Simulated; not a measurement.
# TaF$_{3}$: enthalpy against pressure

TaF$_{3}$, Pm-3m, a = 4.076 Å. The structure is a COD entry; whether it is the stable form wasn't checked. The program: PBEsol, PAW, 420 eV, Γ-centred 10×10×10 mesh on 4 atoms, Gaussian smearing 0.10 eV; no spin polarisation. Cell and atoms are relaxed at each pressure, and no other structure is tried, so the rows at high pressure may lie past a change of phase. y is the enthalpy over the state at zero pressure; there V0 = 16.923 Å³/atom. The pressures are the targets, met within 0.08 GPa.

```tsv
P (GPa)	y (eV/atom)
-3.0	-0.3212
0.0	0.0000
3.0	0.3130
8.0	0.8192
15.0	1.5005
30.0	?
60.0	5.3957
```

Problem. Fit y = c1 P + c2 P² + c3 P³ to the other rows, say what c1 and c2 mean, and predict the missing value.

Solution. Least squares on the rows shown. y = 0.10560 P − 0.00040895 P² + 2.4638×10⁻⁶ P³. Since dH/dP = V, c1 is V0: 0.10560 eV/GPa × 160.2 = 16.917 Å³ against 16.923; c2 = −V0/(2B0) gives B0 = 129 GPa, where a Birch–Murnaghan fit to the volumes of the same runs (not shown) gives 116 GPa: a cubic over this range folds the higher terms into c2. Above P = −c2/(3 c3) = 55 GPa the cubic's slope, the volume, would rise with pressure, so the form fails there. At P = 30.0 the fit asked for gives 2.8665 eV/atom. The run gave 2.8771 eV/atom, so the fit is 0.0106 eV/atom too low, 0.19 % of the span of the series, against an rms of 0.0005 eV/atom on the fitted rows. With a term in P⁴ added, a fit to the same known rows predicts 2.8830 eV/atom, a smaller miss on the other side. Also, this row ran on the mesh 12×12×12, its neighbour on 10×10×10, which can shift it a little.

The mesh isn't the same in all rows (10×10×10, 12×12×12). Spin–orbit coupling is left out, which can shift energies with elements as heavy as these.

Cost: 7 of the runs behind this (inputs of 4 atoms) needed 11 to 34 s of wall time each (median 14 s), on one thread of Arm Neoverse V1. Of these: PBEsol cell relaxation, 18 s. Launch command of the longest: `dft run input.yaml --threads 1 --pin off --max-ram 2560MiB --backend cpu --events-out ev --progress --plain --runs-dir out`. The hosts were shared with other jobs. The program was a development build.
